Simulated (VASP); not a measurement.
Runs of VASP 6.6.1 on InTe. All rows change the cell; the cell of one of them follows. Symmetry: Fm-3m, No. 225, cubic system. The conventional cell has a = 6.281 Å, b = 6.281 Å, c = 6.281 Å, α = 90.00°, β = 90.00°, γ = 90.00°. Te (site symmetry m-3m) has 6 In at 3.14 Å as nearest neighbours. In (site symmetry m-3m) is surrounded by 6 Te at 3.14 Å. 

| cell | gap on the mesh (eV) | pressure (GPa) |
| --- | --- | --- |
| volume scaled by 1.06 | none | 0.3 |
| volume scaled by 1.02 | none | 2.0 |
| volume scaled by 1.04 | none | (a) |
| volume scaled by 0.98 | none | 4.1 |

Alike in all rows: task single point; level PBE; potentials or basis VASP PAW PBE potentials, release 64 (Te, In_d); no spin polarisation; k mesh 8 × 8 × 8; cutoff (eV) 520; smearing fermi-dirac 0.05 eV.

Question: Estimate the missing entries.

Answer: (a) 1.1.

A k mesh can miss the band edges, and the runs leave out spin-orbit coupling on In, Te.

A gap of «none» marks a metal or a gap under the smearing width.

Timing: 4 timed runs behind this (PBE single point; inputs of 2 atoms) took 32 to 43 s of wall time each, on one MPI rank of AMD EPYC 7R13 (Zen 3). Launch command: `mpirun -np 1 vasp_std > vasp.out`. The hosts were shared with other jobs.
